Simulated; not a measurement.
# BaAu₂: what symmetry allows forces and stress to be

```
Ba Au
1.0
     4.79910   -0.06509    0.00000
    -2.45592    4.12358    0.00000
     0.00000    0.00000    4.20612
Ba Au
1 2
Cartesian
  0.0000 0.0000 0.0275
  -0.1424 2.7879 2.0893
  2.4856 1.2706 2.0893
```

The calculation used DFT PBE, scalar-relativistic, plane waves, PAW.

Cutoff 420 eV; k points 10×10×10 on the computed 3-atom cell (Γ-centred); Gaussian smearing, width 0.10 eV; no spin polarisation.

This distorted cell has space group Cmm2, with 4 operations.

**Question.** Without a calculation: in which directions can each atom feel a force?

**Answer.** A force must be left unchanged by every operation that keeps its atom in place, so it lies in the space that those operations leave fixed. Atoms that the group maps onto each other feel forces of one size.
```csv
atom,site symmetry,operations at the site,equivalent to atom,allowed force (Cartesian)
Ba1,mm2,4,1,"along (0.00, 0.00, 1.00)"
Au2,m..,2,2,"in the plane normal to (0.50, 0.87, 0.00)"
Au3,m..,2,2,"in the plane normal to (0.50, 0.87, 0.00)"
```

That leaves 3 independent force components of 9, tied by 1 condition that the forces sum to zero, so 2 remain. A relaxation in this cell that keeps the symmetry moves the atoms in these directions alone.

**Question.** And the stress tensor?

**Answer.** It must be invariant under the point group, which leaves 3 independent components: yz, xz vanish. Further linear relations between components hold in this frame.

**Question.** Do the computed values obey this?

**Answer.** Yes. Forces (eV/Å):
```
Ba1  0.000  0.000 -0.120
Au2  0.930 -0.537  0.060
Au3 -0.930  0.537  0.060
```

Stress (GPa, compression positive, xx yy zz yz xz xy): 4.69 8.56 2.22 0.00 0.00 3.35. The program imposes the same operations on density, forces and stress, so this confirms the analysis and is no independent test of the calculation.

Spin–orbit coupling is left out, which can shift energies with elements as heavy as these.

Run time: the PBE single point behind this (3 atoms in its input) took 1.7 min of wall time on one thread (processor not recorded). The program was a development build.
